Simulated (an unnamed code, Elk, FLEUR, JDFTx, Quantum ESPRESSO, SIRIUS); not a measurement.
## HgTe: 7 runs at one level of theory

```
CELL_PARAMETERS angstrom
0.00000 3.21450 3.21450
3.21450 0.00000 3.21450
3.21450 3.21450 0.00000
ATOMIC_POSITIONS crystal
Hg 0.00000 0.00000 0.00000
Te 0.75000 0.75000 0.75000
```

Alike in all runs: task equation of state; functional LDA; k mesh 7 × 7 × 7; occupations fermi-dirac, width 0.05 eV; no spin polarisation; no spin-orbit coupling. LDA stands for any of its common fits.

| program and potentials | plane-wave cutoff (eV) | notes | equilibrium volume (Å³/atom) | bulk modulus (GPa) |
| --- | --- | --- | --- | --- |
| SIRIUS, all-electron FP-LAPW, apw+lo standard | - | - | 33.31 | 48.0 |
| unnamed code, all-electron LAPW, scalar-relativistic | - | - | 33.33 | 47.4 |
| FLEUR, all-electron, FLAPW | - | - | 33.33 | 47.8 |
| Quantum ESPRESSO, PseudoDojo 0.4.1 SR LDA standard | 1088 | - | 33.36 | 47.5 |
| Quantum ESPRESSO, GBRV 1.5 LDA | 612 | - | 33.66 | 47.8 |
| Elk, all-electron APW+lo, large basis | - | - | 33.36 | 47.3 |
| JDFTx, PseudoDojo-SR-LDA-0.4.1-standard | 1088 | - | 33.36 | 47.5 |

The equilibrium volume spans 33.31 (SIRIUS, all-electron FP-LAPW, apw+lo standard) to 33.66 Å³/atom (Quantum ESPRESSO, GBRV 1.5 LDA), with all-electron results at 33.31 to 33.36. The bulk modulus spans 47.3 (Elk, all-electron APW+lo, large basis) to 48.0 GPa (SIRIUS, all-electron FP-LAPW, apw+lo standard), with all-electron results at 47.3 to 48.0.

The functional is the same throughout but for its coding, so the spread measures potentials, basis and numerics; runs on potential files found faulty are left out.

Wall times with 2 atoms in the input, where recorded: LDA equation of state in the unnamed code, 2.2 min on one thread. Each time covers all that its run computed. The hosts were shared, and the unnamed code was a development build. Quantum ESPRESSO was version 7.5.
